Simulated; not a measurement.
# Y5Si3: a trial structure relaxed

Where does Y5Si3 go from the start given, structure listed in a database for this formula (P6_3/mcm, No. 193)?

Program: an electronic-structure code. Level of theory: DFT PBE, scalar-relativistic, plane waves, PAW. These are calculated values, not measurements.

## Step 1: The system as given

Symmetry: P6_3/mcm, No. 193, hexagonal system. Conventional cell: a = 8.453 Å, b = 8.453 Å, c = 6.401 Å, α = 90.00°, β = 90.00°, γ = 120.00°. Around Y (site symmetry m2m) lie 3 Si at 2.91 to 3.07 Å. Around Y (site symmetry 32) lie 6 Si at 3.05 Å and 2 Y at 3.20 Å. Around Si (site symmetry m2m) lie 7 Y at 2.91 to 3.07 Å.

Structure file:

```cif
data_structure
_symmetry_space_group_name_H-M 'P6_3/mcm'
_symmetry_Int_Tables_number 193
_cell_length_a 8.4527
_cell_length_b 8.4527
_cell_length_c 6.4012
_cell_angle_alpha 90.000
_cell_angle_beta 90.000
_cell_angle_gamma 120.000
_cell_volume 396.08
loop_
_atom_site_label
_atom_site_type_symbol
_atom_site_symmetry_multiplicity
_atom_site_Wyckoff_symbol
_atom_site_fract_x
_atom_site_fract_y
_atom_site_fract_z
_atom_site_occupancy
Y1 Y 6 g 0.00000 0.75664 0.75000 1
Y2 Y 4 d 0.33333 0.66667 0.50000 1
Si1 Si 6 g 0.39386 0.00000 0.75000 1
```

## Step 2: Probe: one point at the start

input.yaml

```yaml
crystal:
  lattice:
    - [8.4526652036, 0.0, 0.0]
    - [-4.2263326018, 7.320222796, 0.0]
    - [0.0, 0.0, 6.40122392]
  atoms:
    - { symbol: "Y", position: [0.0, 0.75663944, 0.75] }
    - { symbol: "Y", position: [0.0, 0.24336056, 0.25] }
    - { symbol: "Y", position: [0.75663944, 0.75663944, 0.25] }
    - { symbol: "Y", position: [0.75663944, 0.0, 0.75] }
    - { symbol: "Y", position: [0.24336056, 0.24336056, 0.75] }
    - { symbol: "Y", position: [0.24336056, 0.0, 0.25] }
    - { symbol: "Y", position: [0.33333333, 0.66666667, 0.5] }
    - { symbol: "Y", position: [0.66666667, 0.33333333, 0.0] }
    - { symbol: "Y", position: [0.66666667, 0.33333333, 0.5] }
    - { symbol: "Y", position: [0.33333333, 0.66666667, 0.0] }
    - { symbol: Si, position: [0.39386064, 0.0, 0.75] }
    - { symbol: Si, position: [0.39386064, 0.39386064, 0.25] }
    - { symbol: Si, position: [0.0, 0.60613936, 0.25] }
    - { symbol: Si, position: [0.0, 0.39386064, 0.75] }
    - { symbol: Si, position: [0.60613936, 0.60613936, 0.75] }
    - { symbol: Si, position: [0.60613936, 0.0, 0.25] }
basis:
  ecutwfc: 420
kpoints:
  mp_grid: { grid: [3, 3, 4] }
hamiltonian:
  xc: pbe
scf:
  occupations: { method: gaussian, width: 0.1 }
  lower_state_search: "off"
output:
  forces: true
  stress: true
  eigenvalues: true
```

Launch:

```sh
$ dft run input.yaml --threads 1 --pin off --max-ram 2560MiB --backend cpu --events-out ev --progress --plain --runs-dir out
```

The program printed, shortened:

```text
[...]
SCF converged after 6 iterations
Free energy (F): -42313.280725 eV
[...]
E sigma→0 (E₀):  -42313.263543 eV
Entropy (-TS):   -0.034364 eV (-2.148 meV/atom)
Fermi energy:    9.838641 eV
[...]
--- Forces (eV/Å), atoms counted from 1 ---
  atom   1  Y      0.01648535    -0.02855346     0.00000000
  atom   2  Y     -0.01648535     0.02855346    -0.00000000
  atom   3  Y     -0.01648535    -0.02855346    -0.00000000
  atom   4  Y     -0.03297070     0.00000000     0.00000000
  atom   5  Y      0.01648535     0.02855346     0.00000000
  atom   6  Y      0.03297070     0.00000000    -0.00000000
  atom   7  Y     -0.00000000    -0.00000000     0.00000000
  atom   8  Y     -0.00000000     0.00000000    -0.00000000
[...]
--- Stress (GPa, compression-positive) ---
       -0.085310       0.000000       0.000000
        0.000000      -0.085310       0.000000
        0.000000       0.000000      -0.421188
  P = ⅓ Tr σ = -0.1973 GPa (-1.973 kbar)
--- Band table (eV; the first three rows and the last of 9) ---
[...]
```

Run time: 18 s. Hardware: 1 thread of Arm Neoverse V2, shared host; peak memory 0.68 GiB.

Read-out: pressure -0.2 GPa, largest force 0.03 eV/Å, gap on this mesh none (metal). The gap decides the next run's mesh: 6×6×6 points.

## Step 3: The relaxation

input.yaml: that of step 2 with these lines changed.

```diff
@@ -25,3 +25,3 @@
 kpoints:
-  mp_grid: { grid: [3, 3, 4] }
+  mp_grid: { grid: [6, 6, 6] }
 hamiltonian:
@@ -30,3 +30,2 @@
   occupations: { method: gaussian, width: 0.1 }
-  lower_state_search: "off"
 output:
@@ -35 +34,6 @@
   eigenvalues: true
+relax:
+  adjacent_minimum: "off"
+  f_tol: 0.01
+  max_steps: 80
+  cell: { stress_tol: 0.05 }
```

Launch:

```sh
$ dft run input.yaml --threads 1 --pin off --max-ram 2560MiB --backend cpu --events-out ev --progress --plain --runs-dir out
```

The program printed:

```text
Warning: RAYON_NUM_THREADS=1 ignored (pool sized by the plan → 1); use --threads N
Engine: dft, aarch64-unknown-linux-gnu
Pseudopotentials: kind: paw
Pseudopotential: Y, paw, valence charge 11, recommended cutoff 420 eV (normal), Y.paw
Pseudopotential: Si, paw, valence charge 4, recommended cutoff 420 eV (normal), Si.paw
Functional definition: PBE
  parameter kappa = 0.804
  parameter beta = 0.06672455060314922
  exchange = pbe_x(kappa = kappa, mu = beta*pi^2/3)
  correlation = pbe_c(beta = beta)
Crystal: 16 atoms, lattice volume = 396.078 Å³
Basis set: ecut = 420 eV, 7731 PW (Γ), exchange–correlation on 120×120×90 points (8 copies of the dense FFT grid, shifted against one another)
Bands: 83, of which v1, the nominal top of the filled ones, is band 67 counted from 1 (66 counted from 0)
Symmetry: 24 space group operations
Space group: P63/mcm (ITA 193), of the structure as read, at distance tolerance 7.3e-5 Å
k-points: 28 of 216
Non-local potential: Y, projectors of the file, l = 0: 3, l = 1: 2, l = 2: 2, l = 3: 1
Non-local potential: Si, projectors of the file, l = 0: 2, l = 1: 2, l = 2: 2
PAW form: soft (Blöchl's): semilocal exchange-correlation on the pseudo side does not see the compensation charge
PAW one-centre angular grid: Y, 590 points (default); XC on 64 Gauss nodes
PAW one-centre angular grid: Si, 110 points (default); XC on 64 Gauss nodes
Initial density: superposition of atomic densities (neutral atoms: chi_scale 0, normalization atom), corrected by the library's trained network
Initial wavefunctions: pseudopotential atomic-orbital guess
Functional: x = pbe(κ = 0.804, μ = 0.2195149727645171), c = pbe(β = 0.06672455060314922)
SCF iter   1: F=—  HF=-42313.277773 eV  |F-HF|=—  |Δ(HF+E_count)|=         —  Δρ=2.40e-3  dr2=5.26e-2  ethr=1.77e-3  ⟨swp⟩=6.2  Hψ=9742  notcnv=0
preconditioner: auto → Kerker (q_TF=auto, 2.277 Å⁻¹)  [metal: Δε(μ)=0.002 eV  Ē_g=4.224 eV  σ=0.100 eV  W_gap=0.01  n_scr=82 (ndim 8)  ℏωp=13.7 eV  f_vac=0.000  D(μ)=9.06/eV (n_scr^D=58)]
SCF iter   2: F=—  HF=-42313.271826 eV  |F-HF|=—  |Δ(HF+E_count)|=   5.95e-3  Δρ=1.58e-3  dr2=2.61e-2  ethr=3.93e-5  ⟨swp⟩=1.8  Hψ=3012  notcnv=0
SCF iter   3: F=—  HF=-42313.268321 eV  |F-HF|=—  |Δ(HF+E_count)|=   3.50e-3  Δρ=2.29e-4  dr2=5.44e-4  ethr=1.95e-5  ⟨swp⟩=2.0  Hψ=2600  notcnv=0
SCF iter   4: F=—  HF=-42313.268202 eV  |F-HF|=—  |Δ(HF+E_count)|=   1.18e-4  Δρ=7.54e-5  dr2=3.63e-5  ethr=4.06e-7  ⟨swp⟩=2.0  Hψ=2722  notcnv=0
SCF iter   5: F=—  HF=-42313.267642 eV  |F-HF|=—  |Δ(HF+E_count)|=   5.61e-4  Δρ=1.49e-5  dr2=1.09e-6  ethr=2.71e-8  ⟨swp⟩=2.0  Hψ=2790  notcnv=0
SCF iter   6: F=-42313.267642 eV  HF=-42313.267642 eV  |F-HF|=2.92e-9  |Δ(HF+E_count)|=   6.72e-9  Δρ=3.47e-6  dr2=5.87e-8  ethr=7.46e-11  ⟨swp⟩=10.4  Hψ=9956  notcnv=0
SCF 1 converged in 6 iterations: F = -42313.267642 eV  dr2 = 5.87e-8
relax step   1: F+E_penalty+E_count = -42313.26764197 eV  Δ(F+E_penalty+E_count) = +0.000e0 eV  max|allowed force component| = 4.180e-2 eV/Å  Δτ_max = 0.0000 Å  P = -0.212 GPa  Ω = 396.078 Å³  (6 SCF iters, dr2 threshold 1.00e-7 eV, accepted)
Crystal: 16 atoms, lattice volume = 393.161 Å³
Basis set: ecut = 420 eV, 7707 PW (Γ), exchange–correlation on 120×120×90 points (8 copies of the dense FFT grid, shifted against one another)
Initial density: handed on by an earlier stage of this run
Initial wavefunctions: those handed on with the density
iter 1 solved again at ethr=5.05e-6 eV; its pass at ethr=3.10e-3 eV (dr2=6.77e-3 eV) is discarded
SCF iter   1: F=—  HF=-42313.269863 eV  |F-HF|=—  |Δ(HF+E_count)|=         —  Δρ=5.73e-4  dr2=7.39e-3  ethr=5.05e-6  ⟨swp⟩=2.0  Hψ=10297  notcnv=0
preconditioner: auto → Kerker (q_TF=auto, 2.280 Å⁻¹)  [metal: Δε(μ)=0.010 eV  Ē_g=4.238 eV  σ=0.100 eV  W_gap=0.06  n_scr=82 (ndim 8)  ℏωp=13.8 eV  f_vac=0.000  D(μ)=9.72/eV (n_scr^D=58)]
SCF iter   2: F=—  HF=-42313.269067 eV  |F-HF|=—  |Δ(HF+E_count)|=   7.96e-4  Δρ=3.08e-4  dr2=1.95e-3  ethr=5.05e-6  ⟨swp⟩=1.1  Hψ=2326  notcnv=0
SCF iter   3: F=—  HF=-42313.268748 eV  |F-HF|=—  |Δ(HF+E_count)|=   3.20e-4  Δρ=6.48e-5  dr2=6.67e-5  ethr=1.45e-6  ⟨swp⟩=1.8  Hψ=2506  notcnv=0
SCF iter   4: F=—  HF=-42313.268170 eV  |F-HF|=—  |Δ(HF+E_count)|=   5.78e-4  Δρ=1.57e-5  dr2=1.97e-6  ethr=4.97e-8  ⟨swp⟩=2.0  Hψ=2833  notcnv=0
SCF iter   5: F=-42313.268169 eV  HF=-42313.268170 eV  |F-HF|=1.13e-7  |Δ(HF+E_count)|=   2.94e-7  Δρ=4.04e-6  dr2=1.63e-7  ethr=3.30e-10  ⟨swp⟩=7.0  Hψ=8912  notcnv=0
SCF 2 converged in 5 iterations: F = -42313.268169 eV  dr2 = 1.63e-7
relax step   2: F+E_penalty+E_count = -42313.26816945 eV  Δ(F+E_penalty+E_count) = -5.275e-4 eV  max|allowed force component| = 3.265e-2 eV/Å  Δτ_max = 0.0080 Å  P = +0.255 GPa  Ω = 393.161 Å³  energy of the carried Pulay correction = +1.682e-4 eV  (5 SCF iters, dr2 threshold 4.42e-7 eV, accepted)
Crystal: 16 atoms, lattice volume = 394.739 Å³
iter 1 solved again at ethr=7.31e-7 eV; its pass at ethr=3.10e-3 eV (dr2=9.79e-4 eV) is discarded
SCF iter   1: F=—  HF=-42313.271028 eV  |F-HF|=—  |Δ(HF+E_count)|=         —  Δρ=2.48e-4  dr2=1.09e-3  ethr=7.31e-7  ⟨swp⟩=2.6  Hψ=10283  notcnv=0
preconditioner: auto → Kerker (q_TF=auto, 2.279 Å⁻¹)  [metal: Δε(μ)=0.004 eV  Ē_g=4.231 eV  σ=0.100 eV  W_gap=0.02  n_scr=82 (ndim 8)  ℏωp=13.7 eV  f_vac=0.000  D(μ)=9.51/eV (n_scr^D=58)]
SCF iter   2: F=—  HF=-42313.270905 eV  |F-HF|=—  |Δ(HF+E_count)|=   1.23e-4  Δρ=1.36e-4  dr2=2.85e-4  ethr=7.31e-7  ⟨swp⟩=1.1  Hψ=2343  notcnv=0
SCF iter   3: F=—  HF=-42313.270289 eV  |F-HF|=—  |Δ(HF+E_count)|=   6.16e-4  Δρ=2.89e-5  dr2=9.12e-6  ethr=2.12e-7  ⟨swp⟩=2.0  Hψ=2657  notcnv=0
SCF iter   4: F=-42313.270288 eV  HF=-42313.270288 eV  |F-HF|=7.28e-8  |Δ(HF+E_count)|=   1.59e-6  Δρ=6.23e-6  dr2=2.09e-7  ethr=3.36e-10  ⟨swp⟩=5.0  Hψ=9288  notcnv=0
SCF 3 converged in 4 iterations: F = -42313.270288 eV  dr2 = 2.09e-7
relax step   3: F+E_penalty+E_count = -42313.27028773 eV  Δ(F+E_penalty+E_count) = -2.118e-3 eV  max|allowed force component| = 3.040e-3 eV/Å  Δτ_max = 0.0040 Å  P = -0.004 GPa  Ω = 394.739 Å³  energy of the carried Pulay correction = +7.706e-5 eV  (4 SCF iters, dr2 threshold 4.50e-7 eV, accepted)
Initial wavefunctions: pseudopotential atomic-orbital guess (no wavefunctions were taken with the density)
iter 1 solved again at ethr=3.53e-8 eV; its pass at ethr=3.10e-3 eV (dr2=4.73e-5 eV) is discarded
SCF iter   1: F=—  HF=-42313.270776 eV  |F-HF|=—  |Δ(HF+E_count)|=         —  Δρ=6.48e-6  dr2=2.11e-7  ethr=3.53e-8  ⟨swp⟩=4.0  Hψ=16891  notcnv=0
preconditioner: auto → Kerker (q_TF=auto, 2.279 Å⁻¹)  [metal: Δε(μ)=0.005 eV  Ē_g=4.231 eV  σ=0.100 eV  W_gap=0.03  n_scr=82 (ndim 8)  ℏωp=13.7 eV  f_vac=0.000  D(μ)=9.56/eV (n_scr^D=58)]
SCF iter   2: F=—  HF=-42313.270217 eV  |F-HF|=—  |Δ(HF+E_count)|=   5.60e-4  Δρ=4.13e-6  dr2=8.73e-8  ethr=1.57e-10  ⟨swp⟩=2.0  Hψ=3056  notcnv=0
SCF iter   3: F=—  HF=-42313.270217 eV  |F-HF|=—  |Δ(HF+E_count)|=  4.37e-10  Δρ=6.47e-7  dr2=3.98e-9  ethr=6.51e-11  ⟨swp⟩=2.5  Hψ=3418  notcnv=0
SCF iter   4: F=-42313.270217 eV  HF=-42313.270217 eV  |F-HF|=1.46e-11  |Δ(HF+E_count)|=  2.91e-10  Δρ=1.18e-7  dr2=6.99e-11  ethr=1.00e-12  ⟨swp⟩=4.9  Hψ=9595  notcnv=0
SCF 4 converged in 4 iterations: F = -42313.270217 eV  dr2 = 6.99e-11
relax step   4: F+E_penalty+E_count = -42313.27021686 eV  Δ(F+E_penalty+E_count) = +7.087e-5 eV  max|allowed force component| = 2.978e-3 eV/Å  Δτ_max = 0.0000 Å  P = -0.004 GPa  Ω = 394.739 Å³  stress off target by 8.18e-3 GPa  SCF on the basis re-selected at this cell (its energy is not comparable with the rows above)  (4 SCF iters)
basis re-selected at this cell: Δ(F+E_penalty+E_count) = +7.087e-5 eV, ΔP = -0.000 GPa vs the last step (what re-selecting the basis moved, of the pressure what is left beyond the Pulay correction that the steps carried, after the strain that the cell walked since its last selection, with what the two solves' SCF thresholds leave and, on support functions, any second-order correction that the steps lacked; it is no measure of the basis error at this ecutwfc). This SCF's stress stands 8.18e-3 GPa from its target on what of the cell is left free (relax.cell.stress_tol is 5.00e-2 GPa) and its largest allowed force component is 2.98e-3 eV/Å (relax.f_tol is 1.00e-2 eV/Å): within both
SCF converged after 4 iterations
Free energy (F): -42313.270217 eV
Harris-Foulkes:  -42313.270217 eV  (|F-HF|=1.46e-11)
Internal energy: -42313.222440 eV  (E = F + TS)
E sigma→0 (E₀):  -42313.246328 eV
Entropy (-TS):   -0.047777 eV (-2.986 meV/atom)
Fermi energy:    9.866118 eV
--- Per-component energies (eV) ---
  E_band       = -1029.658659
  E_kinetic    = 3293.180137
  E_local      = -6095.839893  (includes V_loc(G=0)·N_el)
  E_nonlocal   = 650.688394
  E_hartree    = 1972.926628
  E_xc         = -2069.187117
  E_vxc        = -2277.565499  (∫ρ·V_xc dr)
  E_paw        = -31329.118901  (= ΣΔE_a)
  E_vpaw       = -545.975131  (= ΣTr[D̂ρ^β])
  E_aug_tail   = 0.000069  (compensation charges beyond the density's cutoff)
  E_ewald      = -8735.871757
  E_smearing   = -0.047777  (= −TS)
  E_closure    = 0.000000  (closes the sum)
  Σ components = -42313.270217   (vs F -42313.270217, Δ=0.00e0)
--- Forces (eV/Å), atoms counted from 1 ---
  atom   1  Y     -0.00148917     0.00257932     0.00000000
  atom   2  Y      0.00148917    -0.00257932    -0.00000000
  atom   3  Y      0.00148917     0.00257932    -0.00000000
  atom   4  Y      0.00297834     0.00000000     0.00000000
  atom   5  Y     -0.00148917    -0.00257932     0.00000000
  atom   6  Y     -0.00297834    -0.00000000    -0.00000000
  atom   7  Y      0.00000000    -0.00000000     0.00000000
  atom   8  Y     -0.00000000     0.00000000     0.00000000
  atom   9  Y      0.00000000     0.00000000    -0.00000000
  atom  10  Y      0.00000000    -0.00000000    -0.00000000
  atom  11  Si     0.00093438     0.00000000     0.00000000
  atom  12  Si     0.00046719     0.00080920     0.00000000
  atom  13  Si     0.00046719    -0.00080920    -0.00000000
  atom  14  Si    -0.00046719     0.00080920     0.00000000
  atom  15  Si    -0.00046719    -0.00080920     0.00000000
  atom  16  Si    -0.00093438    -0.00000000    -0.00000000
  max |Σ_I F_I| component: 1.81e-17 eV/Å
--- Stress (GPa, compression-positive) ---
       -0.001625       0.000000      -0.000000
        0.000000      -0.001625      -0.000000
       -0.000000      -0.000000      -0.008181
  P = ⅓ Tr σ = -0.0038 GPa (-0.038 kbar)
--- Band table (eV; the first three rows and the last of 28) ---
  k-point 0: bands = ["-32.6081", "-32.5787", "-32.5770", "-32.5770", "-32.5667", "-32.5667", "-32.5429", "-32.5349", "-32.4555", "-32.4551", "-13.0561", "-13.0486", "-12.7918", "-12.7918", "-12.7370", "-12.7305", "-12.7014", "-12.7014", "-12.6753", "-12.6753", "-12.6544", "-12.6138", "-12.6138", "-12.5953", "-12.5953", "-12.5778", "-12.5461", "-12.5461", "-12.5059", "-12.4824", "-12.4540", "-12.4540", "-12.4374", "-12.4374", "-12.4311", "-12.4311", "-12.4278", "-12.4278", "-12.1741", "-12.1712", "1.4587", "2.7625", "2.7625", "3.2696", "3.2696", "3.3019", "6.0471", "6.5611", "6.9070", "6.9070", "7.3500", "7.3500", "7.3710", "7.6758", "7.6758", "8.3356", "8.3356", "8.7767", "8.8140", "8.8140", "8.9250", "8.9572", "9.0667", "9.0667", "9.5117", "9.5379", "9.5547", "9.6172", "9.6172", "10.2223", "10.2223", "10.5467", "10.7212", "10.9132", "11.0067", "11.0067", "11.5651", "11.5651", "11.7409", "11.8236", "11.8236", "12.5769", "12.5769"]
  k-point 1: bands = ["-32.6058", "-32.5804", "-32.5763", "-32.5763", "-32.5674", "-32.5674", "-32.5371", "-32.5300", "-32.4612", "-32.4610", "-13.0057", "-12.9965", "-12.7960", "-12.7960", "-12.7311", "-12.7256", "-12.7157", "-12.7157", "-12.6582", "-12.6582", "-12.6507", "-12.6280", "-12.6280", "-12.5760", "-12.5662", "-12.5662", "-12.5462", "-12.5462", "-12.5195", "-12.4860", "-12.4599", "-12.4599", "-12.4402", "-12.4402", "-12.4355", "-12.4355", "-12.4285", "-12.4285", "-12.2321", "-12.2312", "1.5567", "2.8052", "2.8052", "3.1267", "3.2533", "3.2533", "6.1880", "6.7698", "6.7901", "6.7901", "7.3103", "7.3103", "7.4836", "7.8822", "7.8822", "8.3026", "8.3026", "8.4713", "8.7821", "8.7821", "8.8126", "8.8247", "9.0182", "9.0182", "9.2950", "9.6178", "9.6463", "9.6463", "10.0307", "10.1669", "10.1669", "10.5304", "10.6692", "10.8717", "11.0766", "11.0766", "11.5036", "11.5036", "11.9099", "11.9099", "12.3497", "12.5110", "12.5110"]
  k-point 2: bands = ["-32.5997", "-32.5852", "-32.5744", "-32.5744", "-32.5693", "-32.5693", "-32.5211", "-32.5163", "-32.4772", "-32.4764", "-12.8748", "-12.8537", "-12.7962", "-12.7962", "-12.7498", "-12.7498", "-12.7356", "-12.6910", "-12.6343", "-12.6253", "-12.6253", "-12.6223", "-12.6223", "-12.5802", "-12.5559", "-12.5473", "-12.5473", "-12.5405", "-12.5405", "-12.4936", "-12.4670", "-12.4670", "-12.4582", "-12.4582", "-12.4355", "-12.4355", "-12.4328", "-12.4328", "-12.3893", "-12.3784", "1.8345", "2.7155", "2.9199", "2.9199", "3.1892", "3.1892", "6.5780", "6.7178", "6.7178", "7.1307", "7.1307", "7.2741", "7.7827", "7.7916", "8.1705", "8.1705", "8.2447", "8.2447", "8.4958", "8.7375", "8.8202", "8.8202", "8.9388", "8.9388", "9.0477", "9.4965", "9.7252", "9.7252", "10.0130", "10.0130", "10.6303", "10.6477", "10.9498", "11.0910", "11.1739", "11.1739", "11.3731", "11.3731", "12.1381", "12.1381", "12.5502", "12.5643", "12.5643"]
  k-point 27: bands = ["-32.5891", "-32.5891", "-32.5737", "-32.5737", "-32.5737", "-32.5737", "-32.4976", "-32.4976", "-32.4976", "-32.4976", "-12.7559", "-12.7559", "-12.7434", "-12.7434", "-12.7434", "-12.7434", "-12.6559", "-12.6559", "-12.6530", "-12.6530", "-12.6530", "-12.6530", "-12.6411", "-12.6411", "-12.5953", "-12.5953", "-12.5953", "-12.5953", "-12.4923", "-12.4923", "-12.4923", "-12.4923", "-12.4641", "-12.4641", "-12.4349", "-12.4349", "-12.4285", "-12.4285", "-12.4285", "-12.4285", "2.7596", "2.7596", "2.7596", "2.7596", "2.7821", "2.7821", "6.6038", "6.6038", "6.8571", "6.8571", "6.8571", "6.8571", "8.2387", "8.2387", "8.2387", "8.2387", "8.3880", "8.3880", "8.7824", "8.7824", "8.7824", "8.7824", "8.9611", "8.9611", "9.7326", "9.7326", "10.1189", "10.1189", "10.1189", "10.1189", "10.6754", "10.6754", "11.0423", "11.0423", "11.0423", "11.0423", "11.1562", "11.1562", "11.8934", "11.8934", "12.2775", "12.2775", "12.2775"]
--- Relaxed structure (3 steps of the walk, 3 accepted, 1 SCFs on fresh bases) ---
  F+E_penalty+E_count = -42313.27021686 eV   max|allowed force component| = 2.978e-3 eV/Å   (the final SCF, on the basis selected at the relaxed cell)
  cell:  # Å, volume = 394.7388 Å³
    - [8.45195110879606, -1.4778008048107128e-34, -1.4778008048107128e-34]
    - [-4.22597555439803, 7.319604371761442, 4.189471427305649e-35]
    - [-1.1191421442697389e-34, -2.797855360674347e-35, 6.380654661589944]
  atoms:
    - { symbol: Y, position: [1.1102230246251565e-16, 0.7562145556403367, 0.75] }
    - { symbol: Y, position: [3.78810875248917e-36, 0.24378544435966354, 0.24999999999999997] }
    - { symbol: Y, position: [0.7562145556403366, 0.7562145556403367, 0.24999999999999997] }
    - { symbol: Y, position: [0.7562145556403365, 1.4811054290284318e-20, 0.75] }
    - { symbol: Y, position: [0.24378544435966354, 0.24378544435966354, 0.75] }
    - { symbol: Y, position: [0.24378544435966354, 1.4811054290284282e-20, 0.24999999999999997] }
    - { symbol: Y, position: [0.3333333333333333, 0.6666666666666666, 0.49999999999999994] }
    - { symbol: Y, position: [0.6666666666666666, 0.3333333333333333, 7.255330967720315e-35] }
    - { symbol: Y, position: [0.6666666666666666, 0.3333333333333333, 0.49999999999999994] }
    - { symbol: Y, position: [0.3333333333333333, 0.6666666666666666, -5.437580660472893e-35] }
    - { symbol: Si, position: [0.39433792572872023, 1.4811054290284327e-20, 0.75] }
    - { symbol: Si, position: [0.3943379257287202, 0.3943379257287202, 0.24999999999999997] }
    - { symbol: Si, position: [-5.551115123125783e-17, 0.6056620742712796, 0.24999999999999997] }
    - { symbol: Si, position: [-2.7755575615628914e-17, 0.3943379257287202, 0.75] }
    - { symbol: Si, position: [0.6056620742712797, 0.6056620742712796, 0.75] }
    - { symbol: Si, position: [0.6056620742712797, 1.4811054290284324e-20, 0.24999999999999997] }
```

Run time: 4.6 min. Hardware: 1 thread of Arm Neoverse V2, shared host; peak memory 1 GiB.

Step by step:

```
step  energy from step 1 (eV/cell)  largest force component (eV/Å)  pressure (GPa)  volume (Å³)
   1                        0.0000                          0.0418           -0.21       396.08
   2                       -0.0005                          0.0326            0.25       393.16
   3                       -0.0026                          0.0030            0.00       394.74
   4                       -0.0026                          0.0030            0.00       394.74
```

Step 1 is the start. Step 4 repeats the geometry before it on a plane-wave basis chosen anew for that cell, so its energy need not be comparable with the rows above.

|  | before | after | change |
| --- | --- | --- | --- |
| a (Å) | 8.453 | 8.452 | 0.0 % |
| b (Å) | 8.453 | 8.452 | 0.0 % |
| c (Å) | 6.401 | 6.381 | -0.3 % |
| volume (Å³/atom) | 24.75 | 24.67 | -0.3 % |
| shortest distance (Å) | 2.910 | 2.913 | +0.1 % |
| space group (0.01 Å) | P6_3/mcm | P6_3/mcm | same |

Forces and stress were held to the start's 24 operations: a distortion of lower symmetry was not tested.

(Part 1 of 2 ends here.)
